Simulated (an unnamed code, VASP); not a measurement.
**Li2S in VASP and in the unnamed code**

```
CELL_PARAMETERS angstrom
0.00000 2.62568 2.85400
2.62568 0.00000 2.85400
2.62568 2.62568 0.00000
ATOMIC_POSITIONS crystal
Li 0.25000 0.25000 0.25000
Li 0.75000 0.75000 0.75000
S 0.00000 0.00000 0.00000
```

Change from the starting cell: strain -0.080 along x and y, +0.000 along z, atoms carried along.

Alike in both runs: task single point; functional PBEsol; k mesh 8 × 8 × 8; occupations gaussian, width 0.05 eV; no spin polarisation.

```csv
,VASP,unnamed code
version,VASP 6.6.1,unnamed code
potentials or method,"VASP PAW PBE potentials, release 64 (Li_sv, S)","scalar-relativistic, plane waves, PAW"
plane-wave cutoff (eV),520,420
valence electrons in the cell,12,12
```

```csv
,VASP,unnamed code,unnamed code less VASP
gap on the k mesh at the Fermi level (eV),2.80,2.80,0.000
least direct gap on the mesh (eV),4.84,4.84,-0.001
```

 A k mesh can miss the band edges.
